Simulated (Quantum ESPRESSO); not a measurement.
**Ag3Au under changes of volume**

One of the cells (17.370 Å³/atom); the others are scaled copies at fixed shape and fractional positions:

```
CELL_PARAMETERS angstrom
4.11109 0.00000 0.00000
0.00000 4.11109 0.00000
0.00000 0.00000 4.11109
ATOMIC_POSITIONS crystal
Au 0.00000 0.00000 0.00000
Ag 0.50000 0.50000 0.00000
Ag 0.00000 0.50000 0.50000
Ag 0.50000 0.00000 0.50000
```

The cell comes from a database or a generator and needn't be the stable form of this composition.

```yaml
Program: Quantum ESPRESSO 7.5
Functional: r2SCAN
Potentials_or_basis: SG15 PBE 1.2
Cutoff: 952 eV
Density_cutoff: 3810 eV
k_mesh: 3 × 3 × 3
Occupations: fermi-dirac, width 0.05 eV
Spin: no spin polarisation
```

| volume (Å³/atom) | energy over the lowest point (meV/atom) | pressure (GPa) |
| --- | --- | --- |
| 16.328 | ? | ? |
| 16.676 | 17.49 | 6.7 |
| 17.023 | 6.06 | 3.8 |
| 17.370 | 0.48 | 1.3 |
| 17.718 | 0.00 | -0.9 |
| 18.065 | 3.99 | -2.8 |
| 18.413 | 11.89 | -4.5 |

Task: What does the run at 16.328 Å³/atom give?

Result: Energy over the lowest point 35.58 meV/atom; pressure 10.0 GPa.

Worked out: A Birch-Murnaghan fit of order 3 (a polynomial in V^(-2/3)) to the other rows has its minimum at 17.58 Å³/atom with B0 = V·E''(V) = 110 GPa and B' = 5.9. It gives 35.66 meV/atom at 16.328 Å³/atom, against the run's 35.58, and -dE/dV = 10.1 GPa, against 10.0.

Energies are extrapolated to zero smearing.

Caveats: all runs use coarse meshes; the potentials were made for another functional, which shifts forces and pressure.

Timing: 7 timed runs behind this (r2SCAN single point; inputs of 4 atoms) took 43 to 45 s of wall time each (median 44 s), on 4 MPI ranks of Intel Xeon Platinum 8488C (Sapphire Rapids). Launch command: `OMP_NUM_THREADS=1 mpirun -n 4 pw.x -nk 2 -in pw.in > pw.out`. The hosts were shared, so the times are rough.
